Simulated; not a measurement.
**Energy landscape near a NaYSe2 structure**

Theory: DFT PBE, scalar-relativistic, plane waves, PAW.

Cutoff 420 eV; k points 9×9×9 on the computed 4-atom cell (Γ-centred); Gaussian smearing, width 0.02 eV; no spin polarisation.

Reference cell:

```
CELL_PARAMETERS angstrom
2.06186 1.19041 6.92216
-2.06186 1.19041 6.92216
0.00000 -2.38083 6.92216
ATOMIC_POSITIONS crystal
Na 0.00000 0.00000 0.00000
Y 0.50000 0.50000 0.50000
Se 0.75596 0.75596 0.75596
Se 0.24404 0.24404 0.24404
```

Each variant moves atoms of this cell by the vectors given, if any (Å), and then applies a symmetric strain (tensor components, Cartesian axes). The reference cell isn't relaxed at this level. Energies are per atom at zero smearing, counted from the lowest variant. Pressure is positive in compression.

1. strain (xx yy zz yz xz xy, %) 0.88 0.88 3.88 0.00 0.00 0.00; moves: Na1 (0.000, 0.000, 0.020); Y2 (0.000, 0.000, -0.049); Se3 (0.000, 0.000, 0.029); Se4 (0.000, 0.000, -0.001)
2. strain (xx yy zz yz xz xy, %) 1.53 -0.29 3.02 1.07 -0.21 -2.00; moves: Na1 (0.038, 0.012, -0.021); Y2 (-0.027, -0.008, -0.009); Se3 (0.001, 0.002, 0.010); Se4 (-0.012, -0.006, 0.020)
3. strain (xx yy zz yz xz xy, %) -2.87 -2.87 -1.37 0.00 0.00 0.00; moves: Se3 (0.000, 0.000, 0.042); Se4 (0.000, 0.000, -0.042)
4. strain (xx yy zz yz xz xy, %) 2.65 2.65 4.15 0.00 0.00 0.00; moves: Se3 (0.000, 0.000, 0.212); Se4 (0.000, 0.000, -0.212)
5. strain (xx yy zz yz xz xy, %) 0.63 0.63 9.63 0.00 0.00 0.00; moves: Se3 (0.000, 0.000, 0.042); Se4 (0.000, 0.000, -0.042)
6. strain (xx yy zz yz xz xy, %) 4.79 4.79 -1.21 0.00 0.00 0.00; moves: Se3 (0.000, 0.000, 0.354); Se4 (0.000, 0.000, -0.354)

| result | ΔE (meV/atom) | P (GPa) | largest force (eV/Å) | gap on mesh (eV) |
| --- | --- | --- | --- | --- |
| A | 37.7 | 0.05 | 0.96 | 2.28 |
| B | 1.6 | -1.20 | 0.41 | 1.74 |
| C | 35.0 | 6.34 | 0.76 | 1.77 |
| D | 24.6 | -3.11 | 0.42 | 1.76 |
| E | 158.4 | 2.79 | 1.95 | 2.40 |
| F | 0.0 | -1.63 | 0.61 | 1.83 |

(1) Which variant gave which result?

An odd mesh misses points on the zone edge, so a gap read on it can be too wide.

Answers

(1) A is 4, B is 2, C is 3, D is 5, E is 6, F is 1.

Timing: 6 timed runs behind this (PBE single point; inputs of 4 atoms) needed 14 s to 1.7 min of wall time each (median 19 s), on one thread (processor not recorded). Launch command: `dft run input.yaml --threads 1 --pin off --max-ram 1331MiB --backend cpu --events-out ev --progress --plain --runs-dir out`. The program was a development build.
